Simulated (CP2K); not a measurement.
Crystal: YN.

```
Y N
1.0
     3.44856    0.00000    0.00000
     1.72428    2.98654    0.00000
     1.72428    0.99551    2.81574
Y N
1 1
Cartesian
  0.0000 0.0000 0.0000
  3.4486 1.9910 1.4079
```

Base run:

| Item | Value |
| --- | --- |
| Program | CP2K 2026.2 |
| Functional | PBE |
| Potentials or basis | GTH_POTENTIALS Y GTH-PBE-q11, N GTH-PBE-q5; DZVP-MOLOPT-SR-GTH basis |
| Density cutoff | 6123 eV |
| k mesh | 7 × 7 × 7 |
| Occupations | fermi-dirac, width 0.05 eV |
| Spin | no spin polarisation |
| Hubbard terms | Y d U = 2.0 eV |

Its results: band gap on the k mesh 0.66 eV, indirect (least direct gap 1.09 eV).

Q: The run is repeated on the same cell with these changes: hubbard terms from Y d U = 2.0 eV to none. What comes out?

A: Band gap on the k mesh 0.24 eV, indirect (least direct gap 0.66 eV).

The U term pushes filled and empty states of the shell apart.

Caveats: an odd mesh through Γ misses points on the zone boundary, where band edges often lie; the basis of atomic orbitals isn't converged, which shifts pressures, moduli and gaps; this program's U acts on Mulliken populations of all basis functions of the shell, so it isn't the U of plane-wave codes (some runs); energies scatter by some meV and the pressure isn't listed (some runs); the run breaks the cell's symmetry a little (some runs).

Wall time of the runs with 2 atoms in the input: PBE single point, 2.5 min; PBE+U single point, 2.5 min. They ran on one thread of Arm Neoverse N1. Launch command: `OMP_NUM_THREADS=1 cp2k.psmp -i yn_scf.inp -o yn_scf.out`. This isn't a like-for-like benchmark. The hosts were shared with other jobs.
